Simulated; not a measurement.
Wanted: the native input for a run.

```
Task                  : relaxation of cell and atoms
Functional            : r2SCAN
Potentials or basis   : built-in PAW
Cutoff                : 500 eV (not typed: the program's choice for these potentials)
k mesh                : 6 × 6 × 6
Occupations           : fermi-dirac, width 0.05 eV
Spin                  : no spin polarisation
Target pressure       : 10 GPa
Target pressure (GPa) : 10
```

BaPbO3:

```
Pb Ba O
1.0
     4.36222    0.00000    0.00000
     0.00000    4.36222    0.00000
     0.00000    0.00000    4.36222
Pb Ba O
1 1 3
Direct
  0.00000 0.00000 0.00000
  0.50000 0.50000 0.50000
  0.50000 0.00000 0.00000
  0.00000 0.00000 0.50000
  0.00000 0.50000 0.00000
```

The cell comes from a database or a generator and needn't be the stable form of this composition.

These files were run (other wordings do the same):

input.yaml

```yaml
crystal:
  lattice:
    - [4.362221, 0.0, 0.0]
    - [0.0, 4.362221, 0.0]
    - [0.0, 0.0, 4.362221]
  atoms:
    - { symbol: Pb, position: [0.0, 0.0, 0.0] }
    - { symbol: Ba, position: [0.5, 0.5, 0.5] }
    - { symbol: O, position: [0.5, 0.0, 0.0] }
    - { symbol: O, position: [0.0, 0.0, 0.5] }
    - { symbol: O, position: [0.0, 0.5, 0.0] }
hamiltonian:
  xc: r2scan
  pseudopotentials: { kind: paw }
kpoints:
  mp_grid: { grid: [6, 6, 6] }
scf:
  occupations: { method: fermi_dirac, width: 0.05 }
output:
  forces: true
  stress: true
  eigenvalues: true
  write_density: true
  write_potential: true
  elf: true
  volumetric_format: npy
relax:
  f_tol: 0.01
  max_steps: 40
  cell: { stress_tol: 0.05, p_target: 10.0 }
```

Potentials or basis: built-in PAW.

The run is started by

```console
$ dft run input.yaml --threads 2 --pin off --max-ram 5632MiB --backend cpu --events-out ev --progress --plain --runs-dir out
```

Results of the run:

The relaxed volume is 14.75 Å³/atom, the relaxed cell is a = 4.193 Å, b = 4.193 Å, c = 4.193 Å, α = 90.00°, β = 90.00°, γ = 90.00° and the space group after relaxing (to 0.05 Å) is Pm-3m (No. 221). The energy change on relaxing (the enthalpy is what falls) is +17.1 meV/atom. The ionic steps are 5, the pressure after relaxing is 10.0 GPa and the band gap on the k mesh is none (metal or under the smearing width).

Caveat: the plane-wave basis is chosen anew once the cell has moved, so the energies of steps on either side of that aren't comparable; the PAW data sets come from PBE, with cores solved anew for the run's functional, which leaves a small shift of forces and pressure.

Run time: 6.5 s on 2 threads of AMD EPYC 9R45 96-Core Processor (Zen 5) (shared host), peak memory 0.62 GiB.
